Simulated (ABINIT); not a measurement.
**MnPd in ABINIT: the effect of functional**

The system is MnPd.

```xyz
2
Lattice="3.1101 0.0000 0.0000 0.0000 3.1101 0.0000 0.0000 0.0000 3.1101" Properties=species:S:1:pos:R:3 pbc="T T T"
Pd    1.5551    1.5551    1.5551
Mn    0.0000    0.0000    0.0000
```

The cell comes from a database or a generator and needn't be the stable form of this composition.

Alike in all runs:

* Program: ABINIT 10.8.3 (patched build)
* Task: band structure
* Potentials or basis: JTH PAW PBE v2.0
* Cutoff: 844 eV
* k mesh: 7 × 7 × 7
* Occupations: fermi-dirac, width 0.05 eV
* Spin: collinear spin, ferromagnetic start
* Starting moments: [0.0, 4.0] μB

```tsv
functional	pressure (GPa)
LDA	?
PBEsol	-5.1
RPBE	6.3
BLYP	8.9
AM05	-5.3
revPBE	5.1
```

What does the run with functional LDA give?

Pressure -10.7 GPa.

Caveats: the PAW data sets were made with another functional, which shifts forces and pressure a little.

Runs at the PBE level aren't shown here.

Timing: 6 timed runs behind this (inputs of 2 atoms) needed 3 to 4.1 min of wall time each (median 3.4 min), on one thread of Arm Neoverse V1. Among them: LDA band structure, 3 min; BLYP band structure, 4.1 min. Each time covers all that its run computed. The hosts were shared with other jobs, which can slow a run.
